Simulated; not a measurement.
The system is NbRu.

```xyz
2
Lattice="3.0000 0.0000 0.0000 0.0000 3.0000 0.0000 0.0000 0.0000 3.3800" Properties=species:S:1:pos:R:3 pbc="T T T"
Ru    1.5000    1.5000    1.6900
Nb    0.0000    0.0000    0.0000
```

```yaml
Program: an electronic-structure code
Task: relaxation of cell and atoms
Functional: PBE
Potentials_or_basis: built-in PAW
Cutoff: "420 eV (not typed: the program's choice for these potentials)"
k_mesh: 9 × 9 × 8
Occupations: fermi-dirac, width 0.05 eV
Spin: no spin polarisation
```

At the start: volume 15.21 Å³/atom.

Q: How do energy, volume and symmetry change on relaxing?

A: It ends after 5 steps and the volume is 15.99 Å³/atom (+5.1 %); space group P4/mmm (No. 123, to 0.05 Å).

Step by step:
```csv
step,energy change (eV),largest force (eV/Å),volume (Å³)
1,0.0000,0.0000,30.42
2,-0.0619,0.0000,32.17
3,-0.0627,0.0000,31.99
4,-0.0628,0.0000,31.98
5,-0.0632,0.0000,31.98
```

Final structure:
```
Ru Nb
1.0
     3.06767    0.00000    0.00000
     0.00000    3.06767    0.00000
     0.00000    0.00000    3.39802
Ru Nb
1 1
Cartesian
  1.5338 1.5338 1.6990
  0.0000 0.0000 0.0000
```

Caveat: the plane-wave basis is chosen anew once the cell has moved, so the energies of steps on either side of that aren't comparable.

The PBE cell relaxation behind this (2 atoms in its input) took 17 s on 2 threads of Intel Xeon at 2.5 GHz (Skylake/Cascade Lake), with a peak memory of 0.38 GiB. Launch command: `dft run input.yaml --threads 2 --pin off --max-ram 5632MiB --backend cpu --events-out ev --progress --plain --runs-dir out`. The host was shared, and the program was a development build.
